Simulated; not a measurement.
# CuNiAu under changes of volume

One of the cells (13.801 Å³/atom); the others are scaled copies at fixed shape and fractional positions:

```
Au Cu Ni
1.0
     2.74582    0.00000    0.00000
    -1.37291    2.37795    0.00000
     0.00000    0.00000    6.34098
Au Cu Ni
1 1 1
Direct
  0.33333 0.66667 0.99786
  0.00000 0.00000 0.35092
  0.66667 0.33333 0.65122
```

The cell comes from a database or a generator and needn't be the stable form of this composition.

| Item | Value |
| --- | --- |
| Program | unnamed code |
| Functional | PBEsol |
| Potentials or basis | all-electron LAPW, scalar-relativistic |
| Cutoff | 315 eV (chosen from the basis error) |
| Basis error allowed | 0.001 eV/atom |
| k mesh | 11 × 11 × 4 |
| Occupations | fermi-dirac, width 0.05 eV |
| Spin | collinear spin, ferromagnetic start |
| Starting moments | [0.0, 0.6, 1.0] μB |

```csv
volume (Å³/atom),energy over the lowest point (meV/atom),pressure (GPa),largest force (eV/Å)
12.973,2.26,3.4,0.077
13.249,0.00,-0.6,0.059
13.525,4.25,-4.1,0.042
13.801,14.21,-7.2,0.040
14.077,29.16,-9.9,0.036
14.353,48.47,-12.3,0.043
14.629,?,?,?
```

Problem. What does the run at 14.629 Å³/atom give?

Solution. Energy over the lowest point 71.63 meV/atom; pressure -14.4 GPa; largest force 0.055 eV/Å.

Worked out: A Birch-Murnaghan fit of order 3 (a polynomial in V^(-2/3)) to the other rows has its minimum at 13.20 Å³/atom with B0 = V·E''(V) = 185 GPa and B' = 5.3 at fixed shape and positions, which overstates the stiffness. It gives 71.59 meV/atom at 14.629 Å³/atom, against the run's 71.63, and -dE/dV = -14.4 GPa, against -14.4.

Energies are extrapolated to zero smearing.

Caveats: the starting moments weren't kept.

Time and hardware: 7 timed runs behind this (PBEsol single point; inputs of 3 atoms) took 73 to 98 s of wall time each (median 79 s), on 4 threads of Arm Neoverse V1. Launch command: `dft run input.yaml --threads 4 --pin off --max-ram 12288MiB --backend cpu --events-out ev --progress --plain --runs-dir out`. The hosts were shared, and the program was a development build.
